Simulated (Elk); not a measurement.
**SmS under changes of volume**

One of the cells (25.412 Å³/atom); the others are scaled copies at fixed shape and fractional positions:

```
Sm S
1.0
     0.00000    2.94000    2.94000
     2.94000    0.00000    2.94000
     2.94000    2.94000    0.00000
Sm S
1 1
Cartesian
  2.9400 2.9400 2.9400
  0.0000 0.0000 0.0000
```

* Program: Elk 11.2.3 (patched build)
* Functional: LDA
* Potentials or basis: APW+lo converged
* rgkmax: 10
* k mesh: 8 × 8 × 8
* Occupations: fermi-dirac, width 0.05 eV
* Spin: collinear spin, ferromagnetic start
* Seed fields in the spheres: [5.0, 0.0] a.u.

```csv
volume (Å³/atom),energy over the lowest point (meV/atom),moment (μB per cell)
23.887,0.00,5.89
24.396,15.77,5.91
24.904,34.57,5.93
25.412,55.96,5.94
25.920,79.64,5.95
26.429,?,?
26.937,133.04,5.97
```

What does the run at 26.429 Å³/atom give?

Energy over the lowest point 105.37 meV/atom; moment 5.96 μB per cell.

Worked out: A Birch-Murnaghan fit of order 3 (a polynomial in V^(-2/3)) to the other rows has no minimum within the range. It gives 105.47 meV/atom at 26.429 Å³/atom, against the run's 105.37. A straight line through the other rows of the moment, of slope 0.0256 μB per Å³/atom, gives 5.96 μB, against the run's 5.96.

Energies are extrapolated to zero smearing.

Caveats: no other magnetic states were tried; the magnetic or orbital state may not be the lowest; without U or exact exchange the f levels are misplaced, which can close gaps and shift moments and volumes.

Cost: 7 timed runs behind this (LDA equation of state; inputs of 2 atoms) needed 2.9 to 3.3 min of wall time each (median 3.2 min), on 2 threads of Arm Neoverse V1. Launch command: `OMP_NUM_THREADS=2 elk`. The hosts were shared with other jobs, which can slow a run.
